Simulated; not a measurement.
An input for the program (ThSb):

Contents of input.yaml:

```yaml
crystal:
  lattice:
    - [0.0, 3.159, 3.159]
    - [3.159, 0.0, 3.159]
    - [3.159, 3.159, 0.0]
  atoms:
    - { symbol: Th, position: [0.0, 0.0, 0.0] }
    - { symbol: Sb, position: [0.5, 0.5, 0.5] }
hamiltonian:
  xc: revpbe
  pseudopotentials: { kind: paw_fr }
  dispersion: d3bjatm
  hubbard:
    sites: [{ species: Th, l: f, u_eff: 6.0 }]
    projectors: all-electron-ortho-atomic
    double_counting: fll
magnetization:
  noncollinear: true
  spin_orbit: true
kpoints:
  mp_grid: { grid: [6, 6, 6] }
scf:
  occupations: { method: cold, width: 0.15 }
  n_extra_bands: 1
phonons:
  method: dfpt
  qmesh: [2, 2, 2]
  temperatures: { t_max: 1000, t_step: 100 }
  qpath:
    path:
      - [[0.0, 0.0, 0.0], [0.5, 0.0, 0.5], [0.5, 0.25, 0.75], [0.375, 0.375, 0.75], [0.0, 0.0, 0.0], [0.5, 0.5, 0.5], [0.625, 0.25, 0.625], [0.5, 0.25, 0.75], [0.5, 0.5, 0.5], [0.375, 0.375, 0.75]]
      - [[0.625, 0.25, 0.625], [0.5, 0.0, 0.5]]
    npoints: 8
```

Potentials or basis: built-in PAW.

Run with:

```bash
$ dft run input.yaml --threads 2 --pin off --max-ram 5120MiB --backend cpu --events-out ev --progress --plain --runs-dir out
```

Question: What does the program do with it?

Answer: The run stopped without a result. It printed:

Output:

```text
Error: phonons.method: dfpt with magnetization.noncollinear: true with hamiltonian.hubbard — on two spinor components a response is built under an LDA, a GGA or a hybrid of one, with no Hubbard term and no Raman tensors; use method: fd, without the keys that are dfpt's alone (phonons.method's entry in the input reference names them)
```

Time and hardware: the run behind this lasted 0.03 s of wall time on 2 threads of Intel Xeon Platinum 8259CL (Skylake/Cascade Lake). The host was shared, so the time is rough. The program was a development build.
